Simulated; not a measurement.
Mn3Si:

```
Mn Si
1.0
     0.00000    2.86100    2.86100
     2.86100    0.00000    2.86100
     2.86100    2.86100    0.00000
Mn Si
3 1
Direct
  0.75000 0.75000 0.75000
  0.25000 0.25000 0.25000
  0.50000 0.50000 0.50000
  0.00000 0.00000 0.00000
```

Base run:

| Quantity | Value |
| --- | --- |
| Program | unnamed code |
| Functional | PBEsol |
| Potentials or basis | all-electron LAPW, scalar-relativistic |
| Cutoff | 282 eV (chosen from the basis error) |
| Basis error allowed | 0.002 eV/atom |
| k mesh | 8 × 8 × 8 |
| Occupations | fermi-dirac, width 0.05 eV |
| Spin | collinear spin, ferromagnetic start |
| Starting moments | [4.0, 4.0, 4.0, 0.0] μB |

Its results: pressure -15.9 GPa; net moment 1.01 μB per cell; site moments Mn -0.84, +2.63; Si +0.04 μB.

Problem. The run is repeated on the same cell with these changes: functional from PBEsol to r2SCAN. What comes out?

Solution. Pressure -4.7 GPa; net moment 1.00 μB per cell; site moments Mn -0.45, -1.99, +3.33; Si +0.08 μB.

Caveats: the starting moments weren't kept.

Wall-clock times with 4 atoms in the input: PBEsol band structure, 29 s; r2SCAN band structure, 6.1 min. They ran on 4 threads of Arm Neoverse V1. This isn't a like-for-like benchmark. The hosts were shared, and the program was a development build.
